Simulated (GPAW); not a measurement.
## SrC2 in GPAW: convergence with plane-wave cutoff (eV)

Input of the first run (plane-wave cutoff (eV) 300); the others differ in this setting and in those tied to it:

The input run.py:

```python
from ase.dft.bandgap import bandgap
from ase.io import read, write
from ase.units import GPa
from gpaw import GPAW, PW

atoms = read('POSCAR')

calc = GPAW(mode=PW(300),
            xc='MGGA_X_R2SCAN+MGGA_C_R2SCAN',
            kpts={'size': (6, 6, 6), 'gamma': True},
            occupations={'name': 'fermi-dirac', 'width': 0.05},
            nbands=19,
            convergence={'density': 1e-05, 'energy': 1e-05},
            maxiter=100,
            txt='gpaw.txt')
atoms.calc = calc
energy = atoms.get_potential_energy()
forces = atoms.get_forces()
stress = atoms.get_stress()
calc.write('gs.gpw')
write('result.traj', atoms)
print(f'Energy: {energy:.6f} eV')
print('Forces (eV/A):')
print(forces.round(4))
print('Stress (GPa):', (stress / GPa).round(3))
print('Fermi level:', round(calc.get_fermi_level(), 4), 'eV')
print(f'Gap: {bandgap(calc)[0]:.4f} eV, direct: {bandgap(calc, direct=True)[0]:.4f} eV')
```

POSCAR

```
SrC2
1.0
   -2.0571500000      2.0571500000      3.3830000000
    2.0571500000     -2.0571500000      3.3830000000
    2.0571500000      2.0571500000     -3.3830000000
Sr C
1 2
Direct
    0.0000000000      0.0000000000      0.0000000000
    0.5880000000      0.5880000000      0.0000000000
    0.4120000000      0.4120000000      0.0000000000
```

Potentials or basis: GPAW PAW data sets (gpaw-data 1.2.1), pw.

Run with:

```console
$ OMP_NUM_THREADS=1 python run.py
```

Hardware: 1 thread of Arm Neoverse V2, on a shared host.

**Question.** The values tried are 300, 350, 400, 500, 600, 700, 800, 1000, 1200, loosest first. From which on does the pressure stay within 0.1 GPa of the tightest run that finished?

**Answer.** From 1000 on.

```csv
plane-wave cutoff (eV),"energy less the tightest run, at zero smearing (meV/atom)",pressure (GPa),largest force (eV/Å),gap on the mesh (eV),SCF cycles,CPU time (s),peak memory (GiB)
300,468.42,-6.06,7.133,2.156,10,23,0.2
350,190.62,0.10,6.651,2.231,10,20,0.2
400,75.85,3.62,6.266,2.267,10,36,0.21
500,22.57,5.94,6.050,2.280,10,44,0.22
600,17.82,6.19,6.048,2.279,10,66,0.24
700,14.47,6.09,6.042,2.280,10,73,0.26
800,9.71,6.04,6.042,2.281,10,92,0.28
1000,2.42,6.11,6.013,2.282,10,160,0.32
1200,0.00,6.18,6.006,2.283,10,150,0.35
```

Against the tightest run, the gap on the mesh stays within 0.01 eV from 500 on. Not settled before the last step: the energy (to 1 meV/atom), the largest force (to 0.005 eV/Å). The tightest run that finished is the yardstick and may itself not be fully converged.

Caveat, for the tightest run too: the k mesh is coarse; the PAW data sets were made with another functional, which shifts forces and pressure a little.
